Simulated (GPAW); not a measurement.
Crystal: MnPt.

```
CELL_PARAMETERS angstrom
2.83000 0.00000 0.00000
0.00000 2.83000 0.00000
0.00000 0.00000 3.66000
ATOMIC_POSITIONS crystal
Pt 0.50000 0.50000 0.50000
Mn 0.00000 0.00000 0.00000
```

- Program: GPAW 26.7.0
- Task: single point
- Functional: PBEsol
- Potentials or basis: PAW data sets generated in the run's folder for this functional
- Cutoff: 600 eV
- Basis: pw
- k mesh: 9 × 9 × 7
- Occupations: fermi-dirac, width 0.05 eV
- Spin: collinear spin, ferromagnetic start
- Starting moments: [0.0, 4.0] μB

On this cell: pressure -3.7 GPa; largest force under 0.003 eV/Å; net moment 4.10 μB per cell; site moments Pt +0.34; Mn +3.58 μB; band gap on the k mesh none (metal or under the smearing width).

The same run follows on a disturbed copy (atoms moved at random, drawn with an rms of 0.05 Å):

```
CELL_PARAMETERS angstrom
2.83000 0.00000 0.00000
0.00000 2.83000 0.00000
0.00000 0.00000 3.66000
ATOMIC_POSITIONS crystal
Pt 0.51022 0.50719 0.50277
Mn 0.00312 0.00425 0.99093
```

Task: What does the disturbed cell give?

Result: The energy (extrapolated to zero smearing) moves by +3.9 meV/atom; pressure -3.5 GPa; largest force 0.332 eV/Å; net moment 4.10 μB per cell; site moments Pt +0.34; Mn +3.58 μB; band gap on the k mesh none (metal or under the smearing width).

Forces on the atoms (eV/Å):
```
Pt  -0.084 -0.035 -0.320
Mn   0.084  0.035  0.320
```

Stress tensor (GPa, compression positive):
```
-2.41  0.01  0.10
 0.01 -2.40  0.04
 0.10  0.04 -5.64
```

Of two timed runs behind this (PBEsol single point; inputs of 2 atoms), the shorter took 62 s of wall time and the longer 4.5 min, on one thread of Arm Neoverse V2. The hosts were shared with other jobs.
